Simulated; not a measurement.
## CeSb: single point with PBE

The system is CeSb.

```xyz
2
Lattice="0.0000 3.1995 3.1995 3.1995 0.0000 3.1995 3.1995 3.1995 0.0000" Properties=species:S:1:pos:R:3 pbc="T T T"
Ce    0.0000    0.0000    0.0000
Sb    3.1995    3.1995    3.1995
```

| Quantity | Value |
| --- | --- |
| Program | unnamed code |
| Task | single point |
| Functional | PBE |
| Potentials or basis | built-in PAW |
| Cutoff | 420 eV (not typed: the program's choice for these potentials) |
| k mesh | 7 × 7 × 7 |
| Occupations | gaussian, width 0.015 eV |
| Spin | collinear spin, ferromagnetic start |
| Starting moments | [1.0, 0.0] μB |

```yaml
Pressure: 0.0 GPa
Band_gap_on_the_k_mesh: none (metal or under the smearing width)
Net_moment: 0.87 μB per cell
Absolute_moment: 0.94 μB per cell
Site_moments: Ce +0.83; Sb -0.03 μB
```

Levels at points of the mesh, in eV from the Fermi level:
Spin up:
```
           k point  band 10  band 11  band 12  band 13  band 14  band 15  band 16  band 17  band 18  band 19
(0.00, 0.00, 0.00)    -9.44    -0.67    -0.67    -0.67    -0.16     0.55     0.55     0.55     0.85     0.85
```
Spin down:
```tsv
k point	band 11	band 12	band 13	band 14	band 15	band 16
(0.00, 0.00, 0.00)	-0.41	-0.41	-0.41	0.84	0.84	0.84
```

It took 5.6 s on 2 threads of Arm Neoverse V1, on a shared host, peak memory 0.41 GiB.

Caveat: the magnetic or orbital state may not be the lowest; spin-orbit coupling is left out, which moves the levels of the heavy elements; without U or exact exchange the f levels are misplaced, which can close gaps and shift moments and volumes. The state reached can hang on the start; a lower one may exist.
